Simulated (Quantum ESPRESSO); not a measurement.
# ZrC (Fm-3m) in Quantum ESPRESSO: further runs, part 2 of 2

Quantum ESPRESSO 7.5. Earlier steps stand in the parts before.

**3. Phonons, PBE**

File pw.in:

```
&CONTROL
  calculation = 'scf'
  prefix = 'pwscf'
  outdir = './tmp'
  pseudo_dir = './pseudo'
  tprnfor = .true.
  tstress = .true.
  disk_io = 'low'
/
&SYSTEM
  ibrav = 0
  nat = 2
  ntyp = 2
  ecutwfc = 45
  ecutrho = 360
  nbnd = 14
  occupations = 'smearing'
  smearing = 'mv'
  degauss = 0.01469973
/
&ELECTRONS
  conv_thr = 4d-10
  electron_maxstep = 120
  mixing_beta = 0.5
/
ATOMIC_SPECIES
Zr    91.2240 zr_pbe_v1.uspp.F.UPF
C     12.0110 c_pbe_v1.2.uspp.F.UPF
CELL_PARAMETERS angstrom
   0.0000000000    2.3650000000    2.3650000000
   2.3650000000    0.0000000000    2.3650000000
   2.3650000000    2.3650000000    0.0000000000
ATOMIC_POSITIONS crystal
Zr     0.5000000000    0.5000000000    0.5000000000
C      0.0000000000    0.0000000000    0.0000000000
K_POINTS automatic
10 10 10 0 0 0
```

File relax.in:

```
&CONTROL
  calculation = 'vc-relax'
  prefix = 'pwscf'
  outdir = './tmp'
  pseudo_dir = './pseudo'
  tprnfor = .true.
  tstress = .true.
  disk_io = 'low'
  nstep = 40
  forc_conv_thr = 0.0001
  etot_conv_thr = 1d-06
/
&SYSTEM
  ibrav = 0
  nat = 2
  ntyp = 2
  ecutwfc = 45
  ecutrho = 360
  nbnd = 14
  occupations = 'smearing'
  smearing = 'mv'
  degauss = 0.01469973
/
&ELECTRONS
  conv_thr = 4d-10
  electron_maxstep = 120
  mixing_beta = 0.5
/
&IONS
  ion_dynamics = 'bfgs'
/
&CELL
  cell_dynamics = 'bfgs'
  press = 0
  press_conv_thr = 0.2
/
ATOMIC_SPECIES
Zr    91.2240 zr_pbe_v1.uspp.F.UPF
C     12.0110 c_pbe_v1.2.uspp.F.UPF
CELL_PARAMETERS angstrom
   0.0000000000    2.3650000000    2.3650000000
   2.3650000000    0.0000000000    2.3650000000
   2.3650000000    2.3650000000    0.0000000000
ATOMIC_POSITIONS crystal
Zr     0.5000000000    0.5000000000    0.5000000000
C      0.0000000000    0.0000000000    0.0000000000
K_POINTS automatic
10 10 10 0 0 0
```

File scf2.in:

```
&CONTROL
  calculation = 'scf'
  prefix = 'pwscf'
  outdir = './tmp'
  pseudo_dir = './pseudo'
  tprnfor = .true.
  tstress = .true.
  disk_io = 'low'
/
&SYSTEM
  ibrav = 0
  nat = 2
  ntyp = 2
  ecutwfc = 45
  ecutrho = 360
  nbnd = 14
  occupations = 'smearing'
  smearing = 'mv'
  degauss = 0.01469973
/
&ELECTRONS
  conv_thr = 1d-13
  electron_maxstep = 120
  mixing_beta = 0.5
  startingpot = 'file'
  startingwfc = 'file'
/
ATOMIC_SPECIES
Zr    91.2240 zr_pbe_v1.uspp.F.UPF
C     12.0110 c_pbe_v1.2.uspp.F.UPF
CELL_PARAMETERS angstrom
   0.0000000000    2.3538692539    2.3538692539
   2.3538692539    0.0000000000    2.3538692539
   2.3538692539    2.3538692539    0.0000000000
ATOMIC_POSITIONS crystal
Zr     0.5000000000    0.5000000000    0.5000000000
C      0.0000000000    0.0000000000    0.0000000000
K_POINTS automatic
10 10 10 0 0 0
```

File ph.in:

```
phonons of ZrC
&INPUTPH
  prefix = 'pwscf'
  outdir = './tmp'
  tr2_ph = 1d-18
  fildyn = 'dyn'
  niter_ph = 90
  alpha_mix(1) = 0.4
/
0.5303300859 0.5303300859 -0.0000000000
```

Potentials or basis: GBRV 1.5 PBE.

Launch:

```
$ OMP_NUM_THREADS=1 pw.x -in pw.in > pw.out
$ OMP_NUM_THREADS=1 pw.x -in relax.in > relax.out
$ OMP_NUM_THREADS=1 pw.x -in scf2.in > scf2.out
$ OMP_NUM_THREADS=1 ph.x -in ph.in > ph.out
```

pw.out:

```text
This program is part of the open-source Quantum ESPRESSO suite
     for quantum simulation of materials; please cite
[... 9 lines left out ...]
     --------------------
     sticks:   dense  smooth     PW     G-vecs:    dense   smooth      PW
     Sum        1003     499    163                20539     7391    1363

     Using Slab Decomposition

     bravais-lattice index     =            0
     lattice parameter (alat)  =       6.3204  a.u.
     unit-cell volume          =     178.5336 (a.u.)^3
     number of atoms/cell      =            2
     number of atomic types    =            2
     number of electrons       =        16.00
     number of Kohn-Sham states=           14
     kinetic-energy cutoff     =      45.0000  Ry
     charge density cutoff     =     360.0000  Ry
     scf convergence threshold =      4.0E-10
     mixing beta               =       0.5000
     number of iterations used =            8  plain     mixing
[... 370 lines left out ...]

   -33.4468 -11.5751 -11.3441 -11.2702   4.6383  11.7721  13.3510  13.4315
    15.8589  18.1646  18.3634  19.3088  21.6436  24.5091

          k = 0.3536 0.2121-0.0707 (   907 PWs)   bands (ev):
[... 71 lines left out ...]
   -33.3734 -11.7618 -11.6328 -11.5042   5.2275  12.3038  12.3831  12.3951
    17.0689  18.7280  20.2289  21.1459  21.9217  27.4979

     the Fermi energy is    14.7022 ev

!    total energy              =    -110.76946204 Ry
     estimated scf accuracy    <          2.0E-10 Ry
     smearing contrib. (-TS)   =       0.00000391 Ry
     internal energy E=F+TS    =    -110.76946595 Ry

     The total energy is F=E-TS. E is the sum of the following terms:
     one-electron contribution =      -8.24914433 Ry
     hartree contribution      =      12.66280849 Ry
     xc contribution           =     -21.40886847 Ry
     ewald contribution        =     -93.77426165 Ry

     convergence has been achieved in  11 iterations

     negative rho (up, down):  6.256E-02 0.000E+00

     Forces acting on atoms (cartesian axes, Ry/au):

     atom    1 type  1   force =     0.00000000    0.00000000   -0.00000000
     atom    2 type  2   force =     0.00000000   -0.00000000    0.00000000

     Total force =     0.000000     Total SCF correction =     0.000000

     Computing stress (Cartesian axis) and pressure

     negative rho (up, down):  6.256E-02 0.000E+00
          total   stress  (Ry/bohr**3)                   (kbar)     P=      -30.52
  -0.00020744   0.00000000  -0.00000000          -30.52        0.00       -0.00
   0.00000000  -0.00020744   0.00000000            0.00      -30.52        0.00
  -0.00000000   0.00000000  -0.00020744           -0.00        0.00      -30.52

=------------------------------------------------------------------------------=
   JOB DONE.
=------------------------------------------------------------------------------=
```

scf2.out:

```text
This program is part of the open-source Quantum ESPRESSO suite
     for quantum simulation of materials; please cite
[... 9 lines left out ...]
     --------------------
     sticks:   dense  smooth     PW     G-vecs:    dense   smooth      PW
     Sum         967     499    163                20179     7239    1363
[... 424 lines left out ...]
  -0.00000026   0.00000000   0.00000000           -0.04        0.00        0.00
   0.00000000  -0.00000026   0.00000000            0.00       -0.04        0.00
   0.00000000   0.00000000  -0.00000026            0.00        0.00       -0.04

=------------------------------------------------------------------------------=
   JOB DONE.
=------------------------------------------------------------------------------=
```

What came out:

```yaml
Free_energy: -1507.0987 eV
Relaxed_volume: 13.04 Å³/atom
Relaxed_cell: a = 3.329 Å, b = 3.329 Å, c = 3.329 Å, α = 60.00°, β = 60.00°, γ = 60.00°
Space_group_after_relaxing_to_0.05_Å: Fm-3m (No. 225)
Pressure_after_relaxing: 0.0 GPa
Band_gap_on_the_k_mesh: none (metal or under the smearing width)
Highest_phonon_frequency_at_the_q_point_run: 568 cm⁻¹
```

The path:
```
step  energy change (eV)  largest force (eV/Å)  pressure (GPa)  volume (Å³)
   1              0.0000                0.0000           -3.05        26.46
   2             -0.0035                0.0000            0.33        26.05
   3             -0.0036                0.0000           -0.01        26.09
   4             -0.0036                0.0000            0.00        26.08
```

Final structure:
```
Zr C
1.0
     0.00000    2.35387    2.35387
     2.35387    0.00000    2.35387
     2.35387    2.35387    0.00000
Zr C
1 1
Direct
  0.50000 0.50000 0.50000
  0.00000 0.00000 0.00000
```

Phonon frequencies in cm⁻¹ (negative: imaginary):
```csv
q point,frequencies
"(0.375, 0.375, 0.750)",201 248 258 485 529 568
```

Phonon modes at q = (0.375, 0.375, 0.750) in reciprocal lattice units:
```csv
mode,symmetry,cm⁻¹
1,B_1,201
2,B_2,248
3,A_1,258
4,B_1,485
5,B_2,529
6,A_1,568
```

Caveat: the q point doesn't lie on the k mesh, which can shift a metal's frequencies strongly unless the mesh is converged.

**4. Phonons, PBE**

pw.in is that of step 3.

relax.in is that of step 3.

scf2.in is that of step 3.

Edit ph.in of step 3 so:

```diff
@@ -9,2 +9,2 @@
 /
-0.5303300859 0.5303300859 -0.0000000000
+0.3535533906 0.3535533906 0.3535533906
```

Potentials or basis: GBRV 1.5 PBE.

Launch:

```
$ OMP_NUM_THREADS=1 pw.x -in pw.in > pw.out
$ OMP_NUM_THREADS=1 pw.x -in relax.in > relax.out
$ OMP_NUM_THREADS=1 pw.x -in scf2.in > scf2.out
$ OMP_NUM_THREADS=1 ph.x -in ph.in > ph.out
```

pw.out:

```text
This program is part of the open-source Quantum ESPRESSO suite
     for quantum simulation of materials; please cite
[... 9 lines left out ...]
     --------------------
     sticks:   dense  smooth     PW     G-vecs:    dense   smooth      PW
     Sum        1003     499    163                20539     7391    1363

     Using Slab Decomposition

     bravais-lattice index     =            0
     lattice parameter (alat)  =       6.3204  a.u.
     unit-cell volume          =     178.5336 (a.u.)^3
     number of atoms/cell      =            2
     number of atomic types    =            2
     number of electrons       =        16.00
     number of Kohn-Sham states=           14
     kinetic-energy cutoff     =      45.0000  Ry
     charge density cutoff     =     360.0000  Ry
     scf convergence threshold =      4.0E-10
     mixing beta               =       0.5000
     number of iterations used =            8  plain     mixing
[... 370 lines left out ...]

   -33.4468 -11.5751 -11.3441 -11.2702   4.6383  11.7721  13.3510  13.4315
    15.8589  18.1646  18.3634  19.3088  21.6436  24.5091

          k = 0.3536 0.2121-0.0707 (   907 PWs)   bands (ev):
[... 71 lines left out ...]
   -33.3734 -11.7618 -11.6328 -11.5042   5.2275  12.3038  12.3831  12.3951
    17.0689  18.7280  20.2289  21.1459  21.9217  27.4979

     the Fermi energy is    14.7022 ev

!    total energy              =    -110.76946204 Ry
     estimated scf accuracy    <          2.0E-10 Ry
     smearing contrib. (-TS)   =       0.00000391 Ry
     internal energy E=F+TS    =    -110.76946595 Ry

     The total energy is F=E-TS. E is the sum of the following terms:
     one-electron contribution =      -8.24914433 Ry
     hartree contribution      =      12.66280849 Ry
     xc contribution           =     -21.40886847 Ry
     ewald contribution        =     -93.77426165 Ry

     convergence has been achieved in  11 iterations

     negative rho (up, down):  6.256E-02 0.000E+00

     Forces acting on atoms (cartesian axes, Ry/au):

     atom    1 type  1   force =     0.00000000    0.00000000   -0.00000000
     atom    2 type  2   force =     0.00000000   -0.00000000    0.00000000

     Total force =     0.000000     Total SCF correction =     0.000000

     Computing stress (Cartesian axis) and pressure

     negative rho (up, down):  6.256E-02 0.000E+00
          total   stress  (Ry/bohr**3)                   (kbar)     P=      -30.52
  -0.00020744   0.00000000  -0.00000000          -30.52        0.00       -0.00
   0.00000000  -0.00020744   0.00000000            0.00      -30.52        0.00
  -0.00000000   0.00000000  -0.00020744           -0.00        0.00      -30.52

=------------------------------------------------------------------------------=
   JOB DONE.
=------------------------------------------------------------------------------=
```

relax.out:

```text
This program is part of the open-source Quantum ESPRESSO suite
     for quantum simulation of materials; please cite
[... 9 lines left out ...]
     --------------------
     sticks:   dense  smooth     PW     G-vecs:    dense   smooth      PW
     Sum        1003     499    163                20539     7391    1363
[... 2071 lines left out ...]
  -0.00000025   0.00000000  -0.00000000           -0.04        0.00       -0.00
   0.00000000  -0.00000025  -0.00000000            0.00       -0.04       -0.00
  -0.00000000  -0.00000000  -0.00000025           -0.00       -0.00       -0.04

=------------------------------------------------------------------------------=
   JOB DONE.
=------------------------------------------------------------------------------=
```

scf2.out:

```text
This program is part of the open-source Quantum ESPRESSO suite
     for quantum simulation of materials; please cite
[... 9 lines left out ...]
     --------------------
     sticks:   dense  smooth     PW     G-vecs:    dense   smooth      PW
     Sum         967     499    163                20179     7239    1363
[... 424 lines left out ...]
  -0.00000026   0.00000000   0.00000000           -0.04        0.00        0.00
   0.00000000  -0.00000026   0.00000000            0.00       -0.04        0.00
   0.00000000   0.00000000  -0.00000026            0.00        0.00       -0.04

=------------------------------------------------------------------------------=
   JOB DONE.
=------------------------------------------------------------------------------=
```

Results:

- Free energy: -1507.0987 eV
- Relaxed volume: 13.04 Å³/atom
- Relaxed cell: a = 3.329 Å, b = 3.329 Å, c = 3.329 Å, α = 60.00°, β = 60.00°, γ = 60.00°
- Space group after relaxing (to 0.05 Å): Fm-3m (No. 225)
- Pressure after relaxing: 0.0 GPa
- Band gap on the k mesh: none (metal or under the smearing width)
- Highest phonon frequency at the q point run: 654 cm⁻¹

Step by step:
```csv
step,energy change (eV),largest force (eV/Å),pressure (GPa),volume (Å³)
1,0.0000,0.0000,-3.05,26.46
2,-0.0035,0.0000,0.33,26.05
3,-0.0036,0.0000,-0.01,26.09
4,-0.0036,0.0000,0.00,26.08
```

Final structure:
```
Zr C
1.0
     0.00000    2.35387    2.35387
     2.35387    0.00000    2.35387
     2.35387    2.35387    0.00000
Zr C
1 1
Direct
  0.50000 0.50000 0.50000
  0.00000 0.00000 0.00000
```

Levels at points of the mesh, in eV from the Fermi level:
```csv
k point,band 5,band 6,band 7,band 8,band 9,band 10,band 11,band 12
"(0.00, 0.00, 0.00)",-11.29,0.92,0.92,0.92,1.09,1.09,1.09,2.79
"(0.00, 0.00, -0.50)",-8.24,-5.29,-2.92,-2.92,4.47,4.47,5.29,6.50
"(0.00, -0.50, -0.50)",-10.12,-2.08,-1.75,0.04,0.04,4.42,5.62,5.62
```

Phonon frequencies in cm⁻¹ (negative: imaginary):
| q point | frequencies |
| --- | --- |
| (0.500, 0.500, 0.500) | 180 180 322 512 512 654 |

Phonon modes at q = (0.500, 0.500, 0.500) in reciprocal lattice units:
| mode | symmetry | cm⁻¹ |
| --- | --- | --- |
| 1 | E_g | 180 |
| 2 | E_g | 180 |
| 3 | A_1g | 322 |
| 4 | E_u | 512 |
| 5 | E_u | 512 |
| 6 | A_2u | 654 |
